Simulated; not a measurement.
**AlFe: checking an input**

AlFe is taken as an experimental structure (space group Pm-3m), 2 atoms in the cell. Source: COD entry 1541193; the sample's temperature and pressure aren't taken into account, and it need not be the stable phase.

All numbers below come from DFT, PBE, PAW, plane waves, scalar-relativistic.

```yaml
crystal:
  lattice:
    - [2.91, 0.0, 0.0]
    - [0.0, 2.91, 0.0]
    - [0.0, 0.0, 2.91]
  atoms:
    - { symbol: Fe, position: [0.5, 0.5, 0.5] }
    - { symbol: Al, position: [0.0, 0.0, 0.0] }
hamiltonian:
  xc: pbe
  pseudopotentials: { kind: paw }
basis:
  ecutwfc: 420
kpoints:
  mp_grid: { grid: [8, 8, 8] }
scf:
  occupations: { method: fermi_dirac, width: 0.1 }
  lower_state_search: "off"
  mixing: { algorithm: pulay2 }
output:
  forces: true
  stress: true
```

Spin is off, though the compound may be magnetic.

Launched as:
```sh
dft run input.yaml --threads 2 --pin off --max-ram 5120MiB --backend cpu --events-out ev --progress --plain --runs-dir out
```

Machine: 2 threads of Arm Neoverse V2, on a shared host.

Question: Does the program run this input?

Answer: No, it refuses it: YAML parse error: error: line 19 column 24: unknown variant `pulay2`, expected one of auto, anderson, broyden, msr1 [...]

Question: What has to change?

Answer: The fault: unknown mixer pulay2. Name one of the mixers that the message lists, or leave the key out. Without it the same cell converges in 6 iterations, with no gap on the k-mesh.
